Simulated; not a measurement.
Take a crystal in which Na has been replaced by Cs on all its sites, with the cell rescaled by a rough guess (in some cases also distorted within its space group) and nothing relaxed:

```
CELL_PARAMETERS angstrom
3.03178 -3.42370 0.00000
3.03178 3.42370 0.00000
-0.61793 0.00000 3.83187
ATOMIC_POSITIONS crystal
Cs 0.26275 0.73725 0.50000
H 0.90168 0.09832 0.00000
F 0.12314 0.28347 0.89062
F 0.71653 0.87686 0.10938
```

All numbers below come from an electronic-structure code, DFT PBEsol, scalar-relativistic, plane waves, PAW.

Settings: cutoff 420 eV, Γ-centred mesh 6×6×6 on the computed 4-atom cell, Gaussian smearing of 0.02 eV; no spin polarisation.

(1) What pressure does the cell carry?

(2) Is it a metal on this mesh?

(3) What is its energy against the elements in their standard states?

Spin-orbit coupling is left out, which matters for the bands of heavy elements.

Answers

(1) The pressure is -3.5 GPa (positive in compression), so the cell would contract.

(2) No: the gap is 5.85 eV, the least direct gap 6.10 eV.

(3) -2.060 eV/atom at this unrelaxed geometry, with the elements in the same functional.

Cost: 4 timed runs behind this took 1.4 to 10 s of wall time each, on 1 to 4 threads (processor not recorded). Among them: PBEsol single point, 10 s on one thread. The program was a development build.
